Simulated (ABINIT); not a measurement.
## FeSi2 (Linzhiite) in ABINIT: convergence with pawecutdg

The system is FeSi2 (Linzhiite).

```
CELL_PARAMETERS angstrom
2.68400 0.00000 0.00000
0.00000 2.68400 0.00000
0.00000 0.00000 5.12800
ATOMIC_POSITIONS crystal
Fe 0.98344 0.99065 0.99585
Si 0.51457 0.50864 0.73336
Si 0.48950 0.48977 0.26766
```

The cell isn't the ideal one: atoms moved at random, drawn with an rms of 0.05 Å.

```yaml
Program: ABINIT 10.8.3 (patched build)
Task: single point
Functional: LDA
Potentials_or_basis: JTH PAW LDA v2.0
Cutoff: 707 eV
k_mesh: 6 × 6 × 3
Occupations: methfessel-paxton, width 0.05 eV
Spin: collinear spin, ferromagnetic start
Starting_moments: "[3.0, 0.0, 0.0] μB"
```

These are the settings of the first run; the series varies pawecutdg, with any setting tied to it.

Hardware: 1 thread of Arm Neoverse V1, with other jobs on the host.

```csv
pawecutdg,energy less the tightest run (meV/atom),largest force (eV/Å),SCF cycles,CPU time (s),peak memory (GiB)
26 Ha,0.00,0.883,27,180,0.14
31.2,0.02,0.889,27,170,0.14
39,0.04,0.884,27,180,0.15
46.8,0.08,0.888,28,200,0.15
57.2,0.02,0.886,27,190,0.16
70.2,0.01,0.885,29,210,0.18
85.8,0.00,0.886,30,220,0.2
```

Against the tightest run, the energy stays within 1 meV/atom from 26 Ha on; the largest force stays within 0.005 eV/Å from 26 Ha on. The tightest run that finished is the yardstick and may itself not be fully converged.

Caveat, for the tightest run too: the k mesh is coarse (spacing up to 0.41 Å⁻¹), so the values aren't converged; the starting moments collapsed, and a magnetic state may lie lower.
